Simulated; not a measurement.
RbNa$_{3}$H$_{4}$: from a migration barrier to a jump rate

All numbers below come from an electronic-structure code, DFT PBE, scalar-relativistic, plane waves, PAW. Cutoff 420 eV, Γ-centred 4×4×4 k-points, Gaussian smearing of 0.05 eV. No spin polarisation.

In a supercell of 16 sites an atom of H jumps into a neighbouring H vacancy, a = 3.73 Å from site to site in the perfect crystal, in a neutral cell. The half-way point, relaxed in its symmetry, lies 0.605 eV above the relaxed vacancy. Take it as the barrier; the order of the saddle wasn't checked, and the cell is small.

Problem. With an assumed attempt frequency of 10¹³ s⁻¹, how often does the jump happen, and how fast does the vacancy diffuse?

Solution. Transition-state theory gives Γ = ν exp(−E/k_BT), and one such jump direction contributes Γa²/6 to the vacancy's diffusion coefficient averaged over directions:

```csv
T (K),E/k_BT,Γ (1/s),Γa²/6 (cm²/s)
300,23.4,7.0 × 10^2,1.6 × 10^-13
600,11.7,8.3 × 10^7,1.9 × 10^-8
1000,7.0,9.0 × 10^9,2.1 × 10^-6
1500,4.7,9.3 × 10^10,2.2 × 10^-5
```

The rate reaches one jump a second at T = E/(k_B ln 10¹³) = 234 K. The number of equivalent jumps multiplies D if they link up through the crystal; a hop between two sites alone gives no long-range diffusion, which then waits on a higher barrier. In either case the atoms' own diffusion carries the vacancy concentration and a correlation factor besides. Rows above the melting point are formal, and so are rows where E/k_BT falls under about 3, since the theory needs rare jumps.

Problem. How much does an error of 0.1 eV in the barrier matter?

Solution. It multiplies the rate by exp(0.1 eV/k_BT): 48 at 300 K and 3.2 at 1000 K, more than the usual doubt about ν at low temperature.

Cost: 2 runs of about 5.5 core-minutes in all, on Arm Neoverse V2 (shared hosts).